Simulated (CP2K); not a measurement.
TiSi:

```
Ti Si
1.0
     2.78977    0.00000    0.00000
    -0.42506    2.75720    0.00000
     0.00000    0.00000    3.80393
Ti Si
1 1
Direct
  0.50000 0.50000 0.00000
  0.00000 0.00000 0.50000
```

The cell comes from a database or a generator and needn't be the stable form of this composition.

Base run:

```yaml
Program: CP2K 2026.2
Functional: PBE
Potentials_or_basis: all electrons (GAPW); pob-TZVP-rev2 basis
Density_cutoff: 6803 eV
k_mesh: 10 × 10 × 7
Occupations: fermi-dirac, width 0.05 eV
Spin: no spin polarisation
```

Its results: band gap on the k mesh none (metal or under the smearing width); pressure -2.8 GPa.

**Question.** The run is repeated on the same cell with these changes: potentials or basis from all electrons (GAPW); pob-TZVP-rev2 basis to all electrons (GAPW); pob-DZVP-rev2 basis; basis sets from Ti pob-TZVP-rev2, Si pob-TZVP-rev2 to Ti pob-DZVP-rev2, Si pob-DZVP-rev2. What comes out?

**Answer.** Band gap on the k mesh none (metal or under the smearing width); pressure -0.9 GPa.

Caveats: all-electron without relativistic terms, which shifts volumes and levels from the 3d row on; the basis of atomic orbitals isn't converged, which shifts pressures, moduli and gaps.

Timing: of two timed runs behind this (PBE single point; inputs of 2 atoms), the shorter took 37 s of wall time and the longer 73 s, on one thread of Arm Neoverse V2. Launch command: `OMP_NUM_THREADS=1 cp2k.psmp -i tisi_scf.inp -o tisi_scf.out`. The hosts were shared with other jobs.
